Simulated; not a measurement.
## CaMn₂P₂: which magnetic state is lowest?

Level of theory: DFT r2SCAN, scalar-relativistic, plane waves, PAW.

```
CELL_PARAMETERS angstrom
3.79455 0.00000 0.00000
-1.89728 3.28618 0.00000
0.00000 0.00000 6.78174
ATOMIC_POSITIONS crystal
Ca 0.00000 0.00000 0.00000
Mn 0.33333 0.66667 0.61665
Mn 0.66667 0.33333 0.38335
P 0.66667 0.33333 0.71801
P 0.33333 0.66667 0.28199
```

| Item | Value |
| --- | --- |
| plane-wave cutoff | 500 eV |
| Γ-centred k-mesh | 12×12×6 |
| occupation rule | Gaussian smearing, 0.1 eV |
| list of starting moments (μB, in atom order) | 0 4 4 0 0 |
| check for lower electronic states after the SCF | off |

All runs keep this geometry, which isn't relaxed for the lowest state (largest force there 0.470 eV/Å, pressure 3.6 GPa; forces reach 1.30 eV/Å in another state) and needn't be a stable compound; relaxing each order would shift the differences by some 10 meV/atom, going by the pressures and a bulk modulus of about 150 GPa. r2SCAN tends to overstate moments in metals, so a weak moment here may be absent in the real material. Site moments are spin moments in atom-centred spheres that scale with the neighbour distance. The states are those that the runs reached from these starts; a lower one can exist. No antiferromagnetic start is among these.

Starts tried: no spin; ferromagnetic. Which state comes out lowest, and what are the moments?

The lowest state is ferromagnetic, reached from the start “ferromagnetic”, with site moments (μB) Mn +2.54 (×2), P -0.11 (×2).

| start | ends | energy above lowest (meV/atom) | site moments (μB) | gap on mesh (eV) | P (GPa) |
| --- | --- | --- | --- | --- | --- |
| no spin | non-magnetic | 267 | none over 0.05 | metal | -7.4 |
| ferromagnetic | ferromagnetic | 0.00 | Mn +2.54 (×2), P -0.11 (×2) | metal | 3.6 |

Cost: 2 runs of about 2.4 core-minutes in all, on Arm Neoverse V2 (shared hosts).